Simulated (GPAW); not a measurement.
# Al2Cu (P4/mmm) in GPAW: a series of runs

Aim: see how the results for Al2Cu move with the level of theory and the settings. Levels: PBEsol+D3(BJ)+ATM, PBEsol+D4. Tasks: relaxation of cell and atoms.

Program: GPAW 26.7.0. These are calculated values, not measurements. Logs are shortened: lines on timing, memory, paths and dates and some standing lists are left out, and cuts for length are marked. The log counts tension as positive stress, the text compression.

### Step 1. The structure

Symmetry: P4/mmm, No. 123, tetragonal system. The conventional cell has a = 4.105 Å, b = 4.105 Å, c = 2.891 Å, α = 90.00°, β = 90.00°, γ = 90.00°. Cu (site symmetry 4/mmm) is surrounded by 8 Al at 2.51 Å. Around Al (site symmetry mmm) lie 4 Cu at 2.51 Å.

The cell comes from a database or a generator and needn't be the stable form of this composition.

### Step 2. Relaxation of cell and atoms, PBEsol+D3(BJ)+ATM

Contents of run.py:

```python
from ase import Atoms
from ase.calculators.mixing import SumCalculator
from ase.filters import FrechetCellFilter
from ase.io import write
from ase.optimize import BFGS
from dftd3.ase import DFTD3
from gpaw import GPAW, PW, setup_paths

setup_paths.insert(0, '.')

atoms = Atoms(['Cu', 'Al', 'Al'],
              cell=[[4.105182, 0.0, 0.0],
                    [0.0, 4.105182, 0.0],
                    [0.0, 0.0, 2.891313]],
              scaled_positions=[[0.0, 0.0, 0.0],
                                [0.0, 0.5, 0.5],
                                [0.5, 0.0, 0.5]],
              pbc=True)

calc = GPAW(mode=PW(600),
            xc='PBEsol',
            kpts={'size': (6, 6, 8), 'gamma': True},
            occupations={'name': 'fermi-dirac', 'width': 0.05},
            nbands=20,
            convergence={'density': 1e-05, 'forces': 0.0001},
            maxiter=150,
            txt='gpaw.txt')
atoms.calc = SumCalculator([calc, DFTD3(damping='d3bj', params_tweaks=dict(method='pbesol', atm=True))])
opt = BFGS(FrechetCellFilter(atoms), trajectory='relax.traj', logfile='-')
done = opt.run(fmax=0.02, steps=60)
calc.write('gs.gpw')
write('result.traj', atoms)
print('Converged:', done)
print('Cell:', atoms.cell.cellpar().round(4))
print('Volume:', round(atoms.get_volume(), 4))
print(atoms.get_scaled_positions().round(5))
```

Potentials or basis: PAW data sets generated in the run's folder for this functional, pw.

Launch:

```
gpaw-setup -f PBEsol Al Cu
OMP_NUM_THREADS=1 python run.py
```

gpaw.txt:

```text
__  _  _
 | _ |_)|_||  |
 |__||  | ||/\| - 26.7.0

Input parameters:
  mode=PW(ecut=600.0),
  convergence={'density': 1e-05, 'forces': 0.0001},
  kpts=MonkhorstPack(size=(6, 6, 8), gamma=True),
  maxiter=150,
  nbands=20,
  occupations=Occupations(name='fermi-dirac', width=0.05),
  xc=XC(name='PBEsol')

Diagonalizing LCAO Hamiltonian
Converting LCAO to pw mode
    .---------.
   /|         |
  / |         |
 *  |         |
 |Al.---------.
 | /  Al     /
 |/         /
 Cu--------*

Atoms  # Å, Bohr magnetons
|   | symbol |        x |        y |        z |    initial magnetic moments |
|---|--------|----------|----------|----------|-----------------------------|
| 0 |     Cu | 0.000000 | 0.000000 | 0.000000 | ( 0.0000,  0.0000,  0.0000) |
| 1 |     Al | 0.000000 | 2.052591 | 1.445656 | ( 0.0000,  0.0000,  0.0000) |
| 2 |     Al | 2.052591 | 0.000000 | 1.445656 | ( 0.0000,  0.0000,  0.0000) |

Unit cell  # Å
| periodic |        x |        y |        z |  lengths |    angles |
|----------|----------|----------|----------|----------|-----------|
|      yes | 4.105182 | 0.000000 | 0.000000 | 4.105182 | 90.000000 |
|      yes | 0.000000 | 4.105182 | 0.000000 | 4.105182 | 90.000000 |
|      yes | 0.000000 | 0.000000 | 2.891313 | 2.891313 | 90.000000 |

Number of symmetries: 16
Symmetry operations  # r_c * U_cc + t_c -> r_c
|    | kind |            matrix            |
|----|------|------------------------------|
|  0 |  E   |  1, 0, 0,  0, 1, 0,  0, 0, 1 |
|  1 |  σ   |  1, 0, 0,  0, 1, 0,  0, 0,-1 |
|  2 |  σ   |  1, 0, 0,  0,-1, 0,  0, 0, 1 |
|  3 |  C2  |  1, 0, 0,  0,-1, 0,  0, 0,-1 |
|  4 |  σ   |  0, 1, 0,  1, 0, 0,  0, 0, 1 |
|  5 |  C2  |  0, 1, 0,  1, 0, 0,  0, 0,-1 |
|  6 |  C4  |  0, 1, 0, -1, 0, 0,  0, 0, 1 |
|  7 |  S4  |  0, 1, 0, -1, 0, 0,  0, 0,-1 |
|  8 |  C4  |  0,-1, 0,  1, 0, 0,  0, 0, 1 |
[... 142 lines left out ...]
|iter     | |      energy | eigst |  dens |force |
|---------|-|-------------|-------|-------|------|
|iter:   1| |  -15.126938 | +0.43 |       |      |
|iter:   2| |  -13.427219 | -1.54 | -0.71 |      |
|iter:   3| |  -12.599336 | -1.49 | -0.89 |      |
|iter:   4| |  -12.495440 | -2.55 | -1.17 |      |
|iter:   5| |  -12.462993 | -2.96 | -1.43 |      |
|iter:   6| |  -12.459350 | -3.92 | -1.97 |      |
|iter:   7| |  -12.458904c| -4.16 | -2.27 |      |
|iter:   8| |  -12.458893c| -5.45 | -3.14 |      |
|iter:   9| |  -12.458901c| -6.56 | -3.71 |      |
|iter:  10| |  -12.458897c| -7.45c| -3.99 |      |
|iter:  11| |  -12.458896c| -8.34c| -4.47 |      |
|iter:  12| |  -12.458896c| -7.54c| -4.90 |      |
|iter:  13| |  -12.458896c| -9.09c| -5.81c|      |
|iter:  14| |  -12.458896c|-10.12c| -6.38c|-24.48c|

Converged in 14 steps
Energy contributions relative to reference atoms: (reference = -58164.735944)

Energy contributions:
  Kinetic:         -10.412274
  Coulomb:          10.398934
  Zero:              0.069915
  External:          0.000000
  Xc:              -12.510536
  Entropy:          -0.009869
  Spinorbit:         0.000000
  ----------------------------
  Free energy:     -12.463831
  Extrapolated:    -12.458896
[... 27 lines left out ...]
No gap
No difference between direct/indirect transitions

Stress tensor  # eV/Ang^3
|        x |        y |        z |
|----------|----------|----------|
| 0.005527 | 0.000000 | 0.000000 |
| 0.000000 | 0.005527 | 0.000000 |
| 0.000000 | 0.000000 | 0.019441 |

Forces  # eV/Ang
|        x |       y |       z |
|----------|---------|---------|
|  0.00000 | 0.00000 | 0.00000 |  # Cu   0
| -0.00000 | 0.00000 | 0.00000 |  # Al   1
|  0.00000 | 0.00000 | 0.00000 |  # Al   2

Interpolating wave functions to new cell

         Al
            Al

       Cu

Atoms  # Å, Bohr magnetons
|   | symbol |         x |         y |         z |    initial magnetic moments |
|---|--------|-----------|-----------|-----------|-----------------------------|
| 0 |     Cu |  0.000000 |  0.000000 | -0.000000 | ( 0.0000,  0.0000,  0.0000) |
| 1 |     Al | -0.000000 |  2.048826 |  1.441473 | ( 0.0000,  0.0000,  0.0000) |
| 2 |     Al |  2.048826 | -0.000000 |  1.441473 | ( 0.0000,  0.0000,  0.0000) |

Unit cell  # Å
| periodic |         x |         y |         z |  lengths |    angles |
|----------|-----------|-----------|-----------|----------|-----------|
|      yes |  4.097651 | -0.000000 | -0.000000 | 4.097651 | 90.000000 |
|      yes | -0.000000 |  4.097651 | -0.000000 | 4.097651 | 90.000000 |
|      yes | -0.000000 | -0.000000 |  2.882947 | 2.882947 | 90.000000 |

Number of symmetries: 16
Symmetry operations  # r_c * U_cc + t_c -> r_c
|    | kind |            matrix            |
|----|------|------------------------------|
|  0 |  E   |  1, 0, 0,  0, 1, 0,  0, 0, 1 |
|  1 |  σ   |  1, 0, 0,  0, 1, 0,  0, 0,-1 |
|  2 |  σ   |  1, 0, 0,  0,-1, 0,  0, 0, 1 |
|  3 |  C2  |  1, 0, 0,  0,-1, 0,  0, 0,-1 |
|  4 |  σ   |  0, 1, 0,  1, 0, 0,  0, 0, 1 |
[... 233 lines left out ...]
|----------|-----------|----------|----------|----------|-----------|
|      yes |  4.043339 | 0.000000 | 0.000000 | 4.043339 | 90.000000 |
|      yes | -0.000000 | 4.043339 | 0.000000 | 4.043339 | 90.000000 |
|      yes | -0.000000 | 0.000000 | 2.818220 | 2.818220 | 90.000000 |

Number of symmetries: 16
Symmetry operations  # r_c * U_cc + t_c -> r_c
|    | kind |            matrix            |
|----|------|------------------------------|
|  0 |  E   |  1, 0, 0,  0, 1, 0,  0, 0, 1 |
|  1 |  σ   |  1, 0, 0,  0, 1, 0,  0, 0,-1 |
|  2 |  σ   |  1, 0, 0,  0,-1, 0,  0, 0, 1 |
|  3 |  C2  |  1, 0, 0,  0,-1, 0,  0, 0,-1 |
|  4 |  σ   |  0, 1, 0,  1, 0, 0,  0, 0, 1 |
|  5 |  C2  |  0, 1, 0,  1, 0, 0,  0, 0,-1 |
|  6 |  C4  |  0, 1, 0, -1, 0, 0,  0, 0, 1 |
|  7 |  S4  |  0, 1, 0, -1, 0, 0,  0, 0,-1 |
|  8 |  C4  |  0,-1, 0,  1, 0, 0,  0, 0, 1 |
[... 201 lines left out ...]
Stress tensor  # eV/Ang^3
|         x |         y |         z |
|-----------|-----------|-----------|
| -0.029502 |  0.000000 |  0.000000 |
|  0.000000 | -0.029502 |  0.000000 |
|  0.000000 |  0.000000 | -0.013655 |

Forces  # eV/Ang
|       x |        y |       z |
|---------|----------|---------|
| 0.00000 |  0.00000 | 0.00000 |  # Cu   0
| 0.00000 | -0.00000 | 0.00000 |  # Al   1
| 0.00000 |  0.00000 | 0.00000 |  # Al   2

Interpolating wave functions to new cell
[... 231 lines left out ...]
Stress tensor  # eV/Ang^3
|         x |         y |         z |
|-----------|-----------|-----------|
| -0.027012 |  0.000000 |  0.000000 |
|  0.000000 | -0.027012 |  0.000000 |
|  0.000000 |  0.000000 | -0.011340 |

Forces  # eV/Ang
|        x |        y |       z |
|----------|----------|---------|
| -0.00000 | -0.00000 | 0.00000 |  # Cu   0
| -0.00000 |  0.00000 | 0.00000 |  # Al   1
| -0.00000 | -0.00000 | 0.00000 |  # Al   2

Interpolating wave functions to new cell
[... 6 lines left out ...]
Atoms  # Å, Bohr magnetons
|   | symbol |         x |        y |        z |    initial magnetic moments |
|---|--------|-----------|----------|----------|-----------------------------|
| 0 |     Cu |  0.000000 | 0.000000 | 0.000000 | ( 0.0000,  0.0000,  0.0000) |
| 1 |     Al | -0.000000 | 2.030586 | 1.408931 | ( 0.0000,  0.0000,  0.0000) |
| 2 |     Al |  2.030586 | 0.000000 | 1.408931 | ( 0.0000,  0.0000,  0.0000) |

Unit cell  # Å
| periodic |         x |        y |         z |  lengths |    angles |
|----------|-----------|----------|-----------|----------|-----------|
|      yes |  4.061172 | 0.000000 | -0.000000 | 4.061172 | 90.000000 |
|      yes | -0.000000 | 4.061172 |  0.000000 | 4.061172 | 90.000000 |
|      yes | -0.000000 | 0.000000 |  2.817863 | 2.817863 | 90.000000 |

Number of symmetries: 16
Symmetry operations  # r_c * U_cc + t_c -> r_c
|    | kind |            matrix            |
|----|------|------------------------------|
|  0 |  E   |  1, 0, 0,  0, 1, 0,  0, 0, 1 |
|  1 |  σ   |  1, 0, 0,  0, 1, 0,  0, 0,-1 |
|  2 |  σ   |  1, 0, 0,  0,-1, 0,  0, 0, 1 |
|  3 |  C2  |  1, 0, 0,  0,-1, 0,  0, 0,-1 |
|  4 |  σ   |  0, 1, 0,  1, 0, 0,  0, 0, 1 |
|  5 |  C2  |  0, 1, 0,  1, 0, 0,  0, 0,-1 |
|  6 |  C4  |  0, 1, 0, -1, 0, 0,  0, 0, 1 |
|  7 |  S4  |  0, 1, 0, -1, 0, 0,  0, 0,-1 |
|  8 |  C4  |  0,-1, 0,  1, 0, 0,  0, 0, 1 |
[... 199 lines left out ...]
Stress tensor  # eV/Ang^3
|         x |         y |         z |
|-----------|-----------|-----------|
| -0.023216 |  0.000000 |  0.000000 |
|  0.000000 | -0.023216 |  0.000000 |
|  0.000000 |  0.000000 | -0.008500 |

Forces  # eV/Ang
|        x |        y |       z |
|----------|----------|---------|
| -0.00000 |  0.00000 | 0.00000 |  # Cu   0
|  0.00000 | -0.00000 | 0.00000 |  # Al   1
| -0.00000 | -0.00000 | 0.00000 |  # Al   2

Interpolating wave functions to new cell

         Al
            Al

       Cu

Atoms  # Å, Bohr magnetons
|   | symbol |        x |         y |        z |    initial magnetic moments |
|---|--------|----------|-----------|----------|-----------------------------|
| 0 |     Cu | 0.000000 | -0.000000 | 0.000000 | ( 0.0000,  0.0000,  0.0000) |
| 1 |     Al | 0.000000 |  2.044539 | 1.399621 | ( 0.0000,  0.0000,  0.0000) |
| 2 |     Al | 2.044539 |  0.000000 | 1.399621 | ( 0.0000,  0.0000,  0.0000) |

Unit cell  # Å
| periodic |         x |         y |        z |  lengths |    angles |
|----------|-----------|-----------|----------|----------|-----------|
|      yes |  4.089078 | -0.000000 | 0.000000 | 4.089078 | 90.000000 |
|      yes | -0.000000 |  4.089078 | 0.000000 | 4.089078 | 90.000000 |
|      yes | -0.000000 |  0.000000 | 2.799242 | 2.799242 | 90.000000 |
[... 213 lines left out ...]
Stress tensor  # eV/Ang^3
|         x |         y |         z |
|-----------|-----------|-----------|
| -0.016178 | -0.000000 |  0.000000 |
| -0.000000 | -0.016178 |  0.000000 |
|  0.000000 |  0.000000 | -0.008160 |

Forces  # eV/Ang
|       x |       y |       z |
|---------|---------|---------|
| 0.00000 | 0.00000 | 0.00000 |  # Cu   0
| 0.00000 | 0.00000 | 0.00000 |  # Al   1
| 0.00000 | 0.00000 | 0.00000 |  # Al   2

Interpolating wave functions to new cell

         Al
            Al

       Cu

Atoms  # Å, Bohr magnetons
|   | symbol |         x |         y |        z |    initial magnetic moments |
|---|--------|-----------|-----------|----------|-----------------------------|
| 0 |     Cu | -0.000000 | -0.000000 | 0.000000 | ( 0.0000,  0.0000,  0.0000) |
| 1 |     Al |  0.000000 |  2.048896 | 1.391037 | ( 0.0000,  0.0000,  0.0000) |
| 2 |     Al |  2.048896 |  0.000000 | 1.391037 | ( 0.0000,  0.0000,  0.0000) |

Unit cell  # Å
| periodic |         x |         y |        z |  lengths |    angles |
|----------|-----------|-----------|----------|----------|-----------|
|      yes |  4.097791 | -0.000000 | 0.000000 | 4.097791 | 90.000000 |
|      yes | -0.000000 |  4.097791 | 0.000000 | 4.097791 | 90.000000 |
|      yes | -0.000000 |  0.000000 | 2.782074 | 2.782074 | 90.000000 |
[... 213 lines left out ...]
Stress tensor  # eV/Ang^3
|         x |         y |         z |
|-----------|-----------|-----------|
| -0.015063 |  0.000000 |  0.000000 |
|  0.000000 | -0.015063 |  0.000000 |
|  0.000000 |  0.000000 | -0.014441 |

Forces  # eV/Ang
|        x |       y |       z |
|----------|---------|---------|
| -0.00000 | 0.00000 | 0.00000 |  # Cu   0
| -0.00000 | 0.00000 | 0.00000 |  # Al   1
| -0.00000 | 0.00000 | 0.00000 |  # Al   2

Interpolating wave functions to new cell

         Al
            Al

       Cu

Atoms  # Å, Bohr magnetons
|   | symbol |        x |         y |        z |    initial magnetic moments |
|---|--------|----------|-----------|----------|-----------------------------|
| 0 |     Cu | 0.000000 | -0.000000 | 0.000000 | ( 0.0000,  0.0000,  0.0000) |
| 1 |     Al | 0.000000 |  2.045298 | 1.387587 | ( 0.0000,  0.0000,  0.0000) |
| 2 |     Al | 2.045298 |  0.000000 | 1.387587 | ( 0.0000,  0.0000,  0.0000) |

Unit cell  # Å
| periodic |         x |         y |        z |  lengths |    angles |
|----------|-----------|-----------|----------|----------|-----------|
|      yes |  4.090595 | -0.000000 | 0.000000 | 4.090595 | 90.000000 |
|      yes | -0.000000 |  4.090595 | 0.000000 | 4.090595 | 90.000000 |
|      yes | -0.000000 |  0.000000 | 2.775174 | 2.775174 | 90.000000 |
[... 212 lines left out ...]
Stress tensor  # eV/Ang^3
|         x |         y |         z |
|-----------|-----------|-----------|
| -0.018858 |  0.000000 |  0.000000 |
|  0.000000 | -0.018858 |  0.000000 |
|  0.000000 |  0.000000 | -0.019244 |

Forces  # eV/Ang
|       x |        y |       z |
|---------|----------|---------|
| 0.00000 |  0.00000 | 0.00000 |  # Cu   0
| 0.00000 |  0.00000 | 0.00000 |  # Al   1
| 0.00000 | -0.00000 | 0.00000 |  # Al   2

# Writing to gs.gpw (mode='')
```

Wall time 3.5 min (1 thread of Arm Neoverse V1, shared host); peak memory 0.32 GiB.

What came out:

- Free energy: -13.4549 eV
- Relaxed volume: 15.48 Å³/atom
- Relaxed cell: a = 4.091 Å, b = 4.091 Å, c = 2.775 Å, α = 90.00°, β = 90.00°, γ = 90.00°
- Space group after relaxing (to 0.05 Å): P4/mmm (No. 123)
- Energy gained by relaxing: 16.4 meV/atom
- Ionic steps: 8
- Pressure after relaxing: -0.1 GPa
- Band gap on the k mesh: none (metal or under the smearing width)
- Dispersion energy per atom: -0.329 eV

Step by step:
```
step  energy change (eV)  largest force (eV/Å)  pressure (GPa)  volume (Å³)
   1              0.0000                0.0000           -4.54        48.73
   2             -0.0089                0.0000           -3.99        48.41
   3             -0.0391                0.0000            0.67        46.07
   4             -0.0399                0.0000            0.30        46.24
   5             -0.0421                0.0000           -0.23        46.48
   6             -0.0465                0.0000           -0.96        46.80
   7             -0.0483                0.0000           -0.76        46.72
   8             -0.0491                0.0000           -0.13        46.44
```

Final structure:
```cif
data_structure
_symmetry_space_group_name_H-M 'P 1'
_symmetry_Int_Tables_number 1
_cell_length_a 4.0906
_cell_length_b 4.0906
_cell_length_c 2.7752
_cell_angle_alpha 90.000
_cell_angle_beta 90.000
_cell_angle_gamma 90.000
_cell_volume 46.44
loop_
_atom_site_label
_atom_site_type_symbol
_atom_site_fract_x
_atom_site_fract_y
_atom_site_fract_z
_atom_site_occupancy
Cu1 Cu 0.00000 0.00000 0.00000 1
Al1 Al 0.00000 0.50000 0.50000 1
Al2 Al 0.50000 0.00000 0.50000 1
```

Caveat: with this Cu data set, volumes or pressures lay over 1.5 % or 2 GPa off other programs in two to four cells of ten; the real-space grid changes only in steps as the cell moves; pairwise dispersion overbinds metals, which lowers pressure and volume.

### Step 3. Relaxation of cell and atoms, PBEsol+D4

Changes to run.py since step 2:

```diff
@@ -5,3 +5,3 @@
 from ase.optimize import BFGS
-from dftd3.ase import DFTD3
+from dftd4.ase import DFTD4
 from gpaw import GPAW, PW, setup_paths
@@ -27,3 +27,3 @@
             txt='gpaw.txt')
-atoms.calc = SumCalculator([calc, DFTD3(damping='d3bj', params_tweaks=dict(method='pbesol', atm=True))])
+atoms.calc = SumCalculator([calc, DFTD4(method='pbesol')])
 opt = BFGS(FrechetCellFilter(atoms), trajectory='relax.traj', logfile='-')
```

Potentials or basis: PAW data sets generated in the run's folder for this functional, pw.

Launch:

```
gpaw-setup -f PBEsol Al Cu
OMP_NUM_THREADS=1 python run.py
```

Wall time 3.6 min (1 thread of Arm Neoverse V1, shared host); peak memory 0.32 GiB.

The run converged. Its results:

```yaml
Free_energy: -13.1409 eV
Relaxed_volume: 15.60 Å³/atom
Relaxed_cell: a = 4.101 Å, b = 4.101 Å, c = 2.783 Å, α = 90.00°, β = 90.00°, γ = 90.00°
Space_group_after_relaxing_to_0.05_Å: P4/mmm (No. 123)
Energy_gained_by_relaxing: 12.2 meV/atom
Ionic_steps: 8
Pressure_after_relaxing: 0.0 GPa
Band_gap_on_the_k_mesh: none (metal or under the smearing width)
Dispersion_energy_per_atom: -0.222 eV
```

Step by step:
| step | energy change (eV) | largest force (eV/Å) | pressure (GPa) | volume (Å³) |
| --- | --- | --- | --- | --- |
| 1 | 0.0000 | 0.0000 | -3.62 | 48.73 |
| 2 | -0.0058 | 0.0000 | -3.18 | 48.47 |
| 3 | -0.0267 | 0.0000 | 0.63 | 46.54 |
| 4 | -0.0275 | 0.0000 | 0.39 | 46.65 |
| 5 | -0.0315 | 0.0000 | -0.42 | 47.02 |
| 6 | -0.0351 | 0.0000 | -0.92 | 47.25 |
| 7 | -0.0362 | 0.0000 | -0.47 | 47.04 |
| 8 | -0.0365 | 0.0000 | 0.02 | 46.81 |

Final structure:
```
Cu Al
1.0
     4.10112    0.00000    0.00000
     0.00000    4.10112    0.00000
     0.00000    0.00000    2.78322
Cu Al
1 2
Cartesian
  0.0000 0.0000 0.0000
  0.0000 2.0506 1.3916
  2.0506 0.0000 1.3916
```

Levels at points of the mesh, in eV from the Fermi level:
```tsv
k point	band 7	band 8	band 9	band 10	band 11	band 12
(0.00, 0.00, 0.00)	-2.78	-2.78	-0.39	0.57	5.80	5.80
(0.00, 0.00, 0.50)	-3.12	2.23	2.53	2.53	2.64	2.64
(0.50, 0.00, 0.00)	-4.29	-1.50	1.30	1.40	1.58	8.06
(0.50, 0.00, 0.50)	-3.31	-2.54	-1.65	3.73	3.77	4.47
(0.50, 0.50, 0.00)	-4.31	-4.31	-2.67	8.40	8.40	9.58
(0.50, 0.50, 0.50)	-2.53	-2.53	-0.85	-0.80	0.06	0.06
```

Caveat: with this Cu data set, volumes or pressures lay over 1.5 % or 2 GPa off other programs in two to four cells of ten; the real-space grid changes only in steps as the cell moves; pairwise dispersion overbinds metals, which lowers pressure and volume.
